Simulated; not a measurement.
**ZrO2: what each run costs**

Cell: 12 atoms, space group P2_1/c, a = 5.070 Å, b = 5.210 Å, c = 5.197 Å, α = 90.00°, β = 98.44°, γ = 90.00°.

All runs are DFT with the program on 1 thread of AMD EPYC 9R14 (Zen 4) (x86_64; 16 cores open to the job, memory cap 3.0 GiB, no GPU), a shared host.

(1) Rank the runs by wall time, shortest first.
A. relaxation of the ions, PBE, gradients read without the response of the cores, 420 eV, 4×4×4 k-points, smearing 0.02 eV
B. single point at relaxed positions, r2SCAN, gradients read without the response of the cores, 500 eV, 4×4×4 k-points, smearing 0.02 eV
C. single point, PBE, gradients read without the response of the cores, 420 eV, 4×4×4 k-points, smearing 0.02 eV

Results:

(1) C (9 s, 0.53 GiB), B (19 s, 0.82 GiB), A (27 s, 0.57 GiB).
